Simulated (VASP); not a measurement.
# BeSe, equation of state: which settings are enough?

BeSe, F-43m (no. 216), 2 atoms in the cell. PBE; PAW potentials Se, Be (PBE set). VASP 6.6.1.

Wanted: equilibrium volume within 0.2 %; bulk modulus within 1 %.

What the run is for: equation of state.

Caution: some rows' minima lie outside the volumes run, so their values are extrapolated.

The series start from Plane-wave cutoff (eV): 320; k-point mesh: 8 × 8 × 8; Volumes: 5 from 0.92 to 1.08; Precision mode (PREC): Accurate; Electronic threshold (eV): 1e-6; Start of each volume: each volume from scratch. Each series keeps the choices made before it, and each single choice may use up half of a tolerance. Times cover all steps of a run.

## Plane-wave cutoff (eV)

| Plane-wave cutoff (eV) | Equilibrium volume (Å³/atom) | Bulk modulus (GPa) | Time (s) |
|---|---|---|---|
| 200 | 17.41 | 75.5 | 8.4 |
| 250 | 17.4 | 74.79 | 9.9 |
| 290 | 17.4 | 75.16 | 10 |
| 320 | 17.4 | 75.05 | 11 |
| 380 | 17.4 | 75.14 | 12 |
| 440 | 17.4 | 75.23 | 16 |
| 520 | 17.39 | 75.21 | 21 |
| 650 (reference) | 17.39 | 75.2 | 28 |

Chosen: 290, the loosest value from which every tighter one stays within half of the tolerance.

## k-point mesh

| k-point mesh | Equilibrium volume (Å³/atom) | Bulk modulus (GPa) | Time (s) |
|---|---|---|---|
| 3 × 3 × 3 | 17.83 | 72.2 | 7.5 |
| 4 × 4 × 4 | 17.51 | 74.72 | 8.3 |
| 5 × 5 × 5 | 17.43 | 74.78 | 8.8 |
| 6 × 6 × 6 | 17.41 | 74.86 | 9.8 |
| 8 × 8 × 8 | 17.4 | 75.16 | 10 |
| 9 × 9 × 9 | 17.4 | 75.17 | 13 |
| 12 × 12 × 12 (reference) | 17.4 | 75.1 | 19 |

Chosen: 6 × 6 × 6.

## Volumes

| Volumes | Equilibrium volume (Å³/atom) | Bulk modulus (GPa) | Time (s) |
|---|---|---|---|
| 5 from 0.88 to 1.12 | 17.41 | 75.04 | 9.7 |
| 5 from 0.92 to 1.08 | 17.41 | 74.86 | 9.8 |
| 7 from 0.91 to 1.09 (reference) | 17.41 | 75.03 | 13 |

Chosen: 5 from 0.88 to 1.12.

## Precision mode (PREC)

| Precision mode (PREC) | Equilibrium volume (Å³/atom) | Bulk modulus (GPa) | Time (s) |
|---|---|---|---|
| SingleN | 17.4 | 75.61 | 6.8 |
| Normal | 17.41 | 75.07 | 7.0 |
| Accurate (reference) | 17.41 | 75.04 | 9.7 |

Chosen: Normal.

## Electronic threshold (eV)

| Electronic threshold (eV) | Equilibrium volume (Å³/atom) | Bulk modulus (GPa) | Time (s) |
|---|---|---|---|
| 0.001 | 17.4 | 75.13 | 5.6 |
| 0.0001 | 17.41 | 75.06 | 6.0 |
| 1e-5 | 17.41 | 75.07 | 6.6 |
| 1e-6 | 17.41 | 75.07 | 7.0 |
| 1e-7 (reference) | 17.41 | 75.07 | 7.4 |

Chosen: 0.001.

## Start of each volume

| Start of each volume | Equilibrium volume (Å³/atom) | Bulk modulus (GPa) | Time (s) |
|---|---|---|---|
| each volume from scratch | 17.4 | 75.13 | 5.6 |
| orbitals of the volume before (WAVECAR) | 17.41 | 75.05 | 5.1 |

Chosen: each volume from scratch; no other choice that stays within half of the tolerance saves 30 % of the time.

## All choices together

| Input | Equilibrium volume (Å³/atom) | Bulk modulus (GPa) | Time (s) |
|---|---|---|---|
| the program's defaults (naive) | 17.44 | 73.72 | 3.0 |
| chosen settings | 17.4 | 75.13 | 5.6 |
| reference settings throughout | 17.39 | 75.2 | 74 |

The tolerance is met.

## The input

INCAR:
```
SYSTEM = BeSe
GGA      = PE             ! functional
ISMEAR   = 0              ! smearing method
SIGMA    = 0.03           ! smearing width, eV
LWAVE    = .FALSE.        ! write WAVECAR
LCHARG   = .FALSE.        ! write CHGCAR
ISIF     = 2              ! what is computed and relaxed
NSW      = 0              ! ionic steps
PREC     = Normal         ! precision mode
LASPH    = .TRUE.         ! aspherical terms in the spheres
LREAL    = .FALSE.        ! projectors in reciprocal space
ALGO     = Normal         ! electronic algorithm
EDIFF    = 0.001          ! SCF threshold, eV
NELM     = 120            ! most SCF steps
GGA_COMPAT= .FALSE.      
ENCUT    = 290            ! plane-wave cutoff, eV
EFERMI   = MIDGAP        
```

KPOINTS:
```
Automatic mesh
0
Gamma
  6 6 6
  0 0 0
```

POSCAR.step1:
```
BeSe
1.0
    0.0000000000      2.4292498675      2.4292498675
    2.4292498675      0.0000000000      2.4292498675
    2.4292498675      2.4292498675      0.0000000000
Se Be
1 1
Direct
    0.7500000000      0.7500000000      0.7500000000
    0.0000000000      0.0000000000      0.0000000000
```

POSCAR.step2:
```
BeSe
1.0
    0.0000000000      2.4832507856      2.4832507856
    2.4832507856      0.0000000000      2.4832507856
    2.4832507856      2.4832507856      0.0000000000
Se Be
1 1
Direct
    0.7500000000      0.7500000000      0.7500000000
    0.0000000000      0.0000000000      0.0000000000
```

POSCAR.step3:
```
BeSe
1.0
    0.0000000000      2.5350000000      2.5350000000
    2.5350000000      0.0000000000      2.5350000000
    2.5350000000      2.5350000000      0.0000000000
Se Be
1 1
Direct
    0.7500000000      0.7500000000      0.7500000000
    0.0000000000      0.0000000000      0.0000000000
```

POSCAR.step4:
```
BeSe
1.0
    0.0000000000      2.5847185048      2.5847185048
    2.5847185048      0.0000000000      2.5847185048
    2.5847185048      2.5847185048      0.0000000000
Se Be
1 1
Direct
    0.7500000000      0.7500000000      0.7500000000
    0.0000000000      0.0000000000      0.0000000000
```

POSCAR.step5:
```
BeSe
1.0
    0.0000000000      2.6325945096      2.6325945096
    2.6325945096      0.0000000000      2.6325945096
    2.6325945096      2.6325945096      0.0000000000
Se Be
1 1
Direct
    0.7500000000      0.7500000000      0.7500000000
    0.0000000000      0.0000000000      0.0000000000
```

Commands (each step's output is kept before the next begins):
```
cat potpaw_PBE.64/Se/POTCAR potpaw_PBE.64/Be/POTCAR > POTCAR
cp POSCAR.step1 POSCAR
mpirun -np 1 vasp_std > vasp.out
cp POSCAR.step2 POSCAR
mpirun -np 1 vasp_std > vasp.out
cp POSCAR.step3 POSCAR
mpirun -np 1 vasp_std > vasp.out
cp POSCAR.step4 POSCAR
mpirun -np 1 vasp_std > vasp.out
cp POSCAR.step5 POSCAR
mpirun -np 1 vasp_std > vasp.out
```

The chosen input took VASP 6.6.1 5.6 s on 1 core (Intel Xeon 6975P-C (Granite Rapids)), a shared host.

## An input that fails: cutoff far too low, on coarse grids (PREC = Low)

It runs to its end, but against the unchanged starting input it is off by 0.59 % in the equilibrium volume, 24 % in the bulk modulus.

Changes against the starting input:
```
(all steps)
- PREC = Accurate
- NELM = 120
- ENCUT = 320
+ PREC = Low
+ NELM = 70
+ ENCUT = 150
```
